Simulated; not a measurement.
Input of a run:

input.yaml

```yaml
crystal:
  lattice:
    - [4.555, 0.0, 0.0]
    - [-2.2775, 3.9447457142, 0.0]
    - [0.0, 0.0, 6.977]
  atoms:
    - { symbol: Pb, position: [0.0, 0.0, 0.0] }
    - { symbol: I, position: [0.6666666667, 0.3333333333, 0.735] }
    - { symbol: I, position: [0.3333333333, 0.6666666667, 0.265] }
kpoints:
  mp_grid: { grid: [7, 7, 4] }
  band_path:
    path:
      - [0.0, 0.0, 0.0]
      - [0.5, 0.0, 0.0]
      - [0.3333333333, 0.3333333333, 0.0]
      - [0.0, 0.0, 0.0]
      - [0.0, 0.0, 0.5]
      - [0.5, 0.0, 0.5]
      - [0.3333333333, 0.3333333333, 0.5]
      - [0.0, 0.0, 0.5]
    npoints: 8
scf:
  occupations: { method: fermi_dirac, width: 0.05 }
hamiltonian:
  xc: pbesol
  pseudopotentials: { kind: all_electron, lapw: { basis_error: 0.002 } }
output:
  forces: true
  stress: true
  eigenvalues: true
```

Potentials or basis: all-electron LAPW, scalar-relativistic.

The run is started by

```console
$ dft run input.yaml --threads 2 --pin off --max-ram 6144MiB --backend cpu --events-out ev --progress --plain --runs-dir out
```

Question: Predict the largest force.

Answer: 0.009 eV/Å.

Question: Estimate the band gap on the k mesh.

Answer: 2.12 eV, direct.

Stress tensor (GPa, compression positive):
```
0.02 0.00 0.00
0.00 0.02 0.00
0.00 0.00 0.16
```

Caveat: spin-orbit coupling is left out, which as a rule narrows the gap of such compounds by several tenths of an eV; this functional lacks dispersion, which binds the layers, so the pressure and a relaxed spacing across them are unreliable.

The PBEsol band structure behind this (3 atoms in its input) took 22 s (wall time) on 2 threads of Arm Neoverse V1, with a peak memory of 0.38 GiB. The host was shared, and the program was a development build.
